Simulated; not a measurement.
Relaxing LuNi₂B₂C

Method: PBE, scalar-relativistic; collinear spin; PAW, 420 eV, Γ-centred 12×12×12 mesh, 0.05 eV Gaussian smearing. The datasets are the program's generated set soft_2.

The chain of runs began from a structure of the Materials Project database, expanded in volume; all values here are this work's own. Such entries can be computed or ordered models and not known phases.

Starting cell:

```
B C Lu Ni
1.0
    -1.73301    1.73301    5.27319
     1.73301   -1.73301    5.27319
     1.73301    1.73301   -5.27319
B C Lu Ni
2 1 1 2
Direct
  0.35902 0.35902 0.00000
  0.64098 0.64098 0.00000
  0.50000 0.50000 0.00000
  0.00000 0.00000 0.00000
  0.75000 0.25000 0.50000
  0.25000 0.75000 0.50000
```

Starting moments (μB, in the order of the atoms): 0.0, 0.0, 0.0, 0.0, 0.8, 0.8.

The runs in order:

```tsv
run	level	k-mesh	kind	V (Å³/atom)	P (GPa)	E − E(final) (meV/atom)	gap on the mesh (eV)
1	PBE	12×12×12	cell and atoms relaxed	10.60	0.0	0.0	metal
```

The cell is relaxed to zero pressure at this level.

The final structure (symmetry read at 0.01 Å). The structure is tetragonal, space group I4/mmm (No. 139). The conventional cell has a = 3.471 Å, b = 3.471 Å, c = 10.556 Å, α = 90.00°, β = 90.00°, γ = 90.00°. B (site symmetry 4mm) is surrounded by 1 C at 1.49 Å. Around C (site symmetry 4/mmm) lie 2 B at 1.49 Å. Around Lu (site symmetry 4/mmm) lie 4 C at 2.45 Å. Ni (site symmetry -4m2) has 4 B at 2.08 Å as nearest neighbours. (Neighbours are counted to 15 % beyond the shortest distance.)

```
atom  site  symmetry       x       y       z
   B    4e       4mm  0.0000  0.0000  0.3586
   C    2b     4/mmm  0.5000  0.5000  0.0000
  Lu    2a     4/mmm  0.0000  0.0000  0.0000
  Ni    4d      -4m2  0.0000  0.5000  0.2500
```

None of 3 magnetic starts ended more than 0.5 meV/atom under the solution without spin polarisation. At the final geometry the gap, band path included, is zero (metallic) and no site carries a moment. The equation of state gives B0 = 190 GPa and B0′ = 4.3. Against the elements' standard states, run alike and uncorrected, the formation energy is -0.49 eV/atom. The runs in the table took roughly 8 core-minutes.

**What lies behind the numbers.**

With 71 valence electrons in the calculation's cell and no magnetic order, the bands, two electrons each, can't all be full or empty: band theory demands a metal. (Only strong correlation, outside this picture, could make a Mott insulator of it.)

Spin–orbit coupling, which matters for such heavy elements, is left out.

Hardware for the timed runs behind this: 4 threads of Arm Neoverse V2. The hosts were shared with other jobs. The program was a development build.
